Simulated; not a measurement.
**ScPd3 under changes of volume**

One of the cells (15.785 Å³/atom); the others are scaled copies at fixed shape and fractional positions:

```
Pd Sc
1.0
     3.98200    0.00000    0.00000
     0.00000    3.98200    0.00000
     0.00000    0.00000    3.98200
Pd Sc
3 1
Direct
  0.50000 0.50000 0.00000
  0.50000 0.00000 0.50000
  0.00000 0.50000 0.50000
  0.00000 0.00000 0.00000
```

| Property | Result |
| --- | --- |
| Program | unnamed code |
| Functional | PBE |
| Potentials or basis | built-in PAW |
| Cutoff | 420 eV (not typed: the program's choice for these potentials) |
| k mesh | 7 × 7 × 7 |
| Occupations | fermi-dirac, width 0.05 eV |
| Spin | no spin polarisation |

```tsv
volume (Å³/atom)	energy over the lowest point (meV/atom)	pressure (GPa)
14.838	?	?
15.154	27.71	10.0
15.469	11.73	6.3
15.785	2.75	2.9
16.101	0.00	-0.1
16.416	2.79	-2.7
16.732	10.51	-5.1
```

What does the run at 14.838 Å³/atom give?

Energy over the lowest point 51.58 meV/atom; pressure 14.3 GPa.

Worked out: A Birch-Murnaghan fit of order 3 (a polynomial in V^(-2/3)) to the other rows has its minimum at 16.09 Å³/atom with B0 = V·E''(V) = 144 GPa and B' = 5.1. It gives 51.66 meV/atom at 14.838 Å³/atom, against the run's 51.58, and -dE/dV = 14.3 GPa, against 14.3.

Energies are extrapolated to zero smearing.

Run times: 7 timed runs behind this (PBE single point; inputs of 4 atoms) needed 1.2 to 1.8 s of wall time each (median 1.4 s), on 2 threads of Arm Neoverse V1. Launch command: `dft run input.yaml --threads 2 --pin off --max-ram 5120MiB --backend cpu --events-out ev --progress --plain --runs-dir out`. The hosts were shared with other jobs. The program was a development build.
